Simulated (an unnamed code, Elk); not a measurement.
# Do two all-electron codes agree on LuHg?

```
Lu Hg
1.0
     3.60700    0.00000    0.00000
     0.00000    3.60700    0.00000
     0.00000    0.00000    3.60700
Lu Hg
1 1
Cartesian
  1.8035 1.8035 1.8035
  0.0000 0.0000 0.0000
```

Atom numbers follow the list: Lu1, Hg2.

The cell is COD entry 1523433, as deposited and not checked against the literature; nothing was relaxed.

Spin–orbit coupling is left out, though it moves levels of the heavy atoms by tenths of an eV or more.

All numbers are computed: DFT, PBE, all-electron LAPW, scalar-relativistic (unnamed code); DFT, PBE, all-electron APW+lo, Dirac cores, scalar-relativistic bands (Elk 11.2.3 with local patches).

For LAPW: a Γ-centred 10×10×10 k mesh, Fermi–Dirac smearing of 0.05 eV, basis error target 0.25 meV/atom, no spin polarisation. Elk uses a Γ-centred 8×8×8 k mesh, Fermi–Dirac smearing of 0.0816 eV, R·Kmax = 8 on the mean sphere radius, lmax = 10.

Levels are in eV from the Fermi level of each run, named by the unnamed code's filling and matched by band index.

Task: Give the gap or its absence and band levels at some symmetry points as each program finds them.

Result: Gap: none: with an odd electron count and no spin polarisation the bands can't all be full, a metal in this set-up (spin order or a larger cell could open a gap).
```csv
quantity,unnamed code,Elk,difference
"third level below zero at M (0.500, 0.500, 0.000)",-4.612,-4.603,+0.009
"highest filled level at M (0.500, 0.500, 0.000)",-0.935,-0.921,+0.014
"lowest empty level at M (0.500, 0.500, 0.000)",0.303,0.329,+0.026
"third empty level at M (0.500, 0.500, 0.000)",3.338,3.386,+0.048
"third level below zero at X (0.000, 0.500, 0.000)",-5.564,-5.517,+0.047
"highest filled level at X (0.000, 0.500, 0.000)",-4.543,-4.528,+0.015
"lowest empty level at X (0.000, 0.500, 0.000)",0.099,0.133,+0.034
"third empty level at X (0.000, 0.500, 0.000)",1.218,1.252,+0.034
"third level below zero at R (0.500, 0.500, 0.500)",-2.091,-2.074,+0.017
"highest filled level at R (0.500, 0.500, 0.500)",-1.612,-1.611,+0.001
"lowest empty level at R (0.500, 0.500, 0.500)",5.228,5.254,+0.026
```

Task: How closely do the listed levels (all under 8 eV) agree, and where least?

Result: On average within 25 meV; the largest difference is 48 meV, for the third empty level at M (0.500, 0.500, 0.000). Mesh, smearing or basis can differ between the runs, so the differences give a measure of numerical error and don't rank the programs.

Wall times with 2 atoms in the input: unnamed code, 53 s, on one thread (processor not recorded). The unnamed code was a development build.
